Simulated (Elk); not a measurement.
MoS2 in Elk: the effect of functional

MoS2:

```
Mo S
1.0
     3.16900    0.00000    0.00000
    -1.58450    2.74443    0.00000
     0.00000    0.00000   12.32400
Mo S
2 4
Direct
  0.66667 0.33333 0.75000
  0.33333 0.66667 0.25000
  0.66667 0.33333 0.37700
  0.33333 0.66667 0.87700
  0.66667 0.33333 0.12300
  0.33333 0.66667 0.62300
```

Alike in all runs:

* Program: Elk 11.2.3 (patched build)
* Task: band structure
* Potentials or basis: APW+lo
* rgkmax: 8
* k mesh: 10 × 10 × 3
* Occupations: fermi-dirac, width 0.05 eV
* Spin: no spin polarisation

| functional | gap on the mesh (eV) |
| --- | --- |
| PBEsol | 0.88 |
| LDA | 0.85 |
| TB-mBJ | ? |

Task: What does the run with functional TB-mBJ give?

Result: gap on the mesh 1.15 eV.

Caveats: some core charge leaks from the spheres; this is a model potential without an energy functional, so only levels have meaning (some runs).

A k mesh can miss the band edges.

Runs at the PBE level aren't shown here.

Wall times with 6 atoms in the input: LDA band structure, 54 s; PBEsol band structure, 55 s; TB-mBJ band structure, 7.1 min. They ran on 8 threads of Arm Neoverse V2. Launch command: `OMP_NUM_THREADS=8 elk`. Each time covers all that its run computed. The hosts were shared with other jobs, which can slow a run.
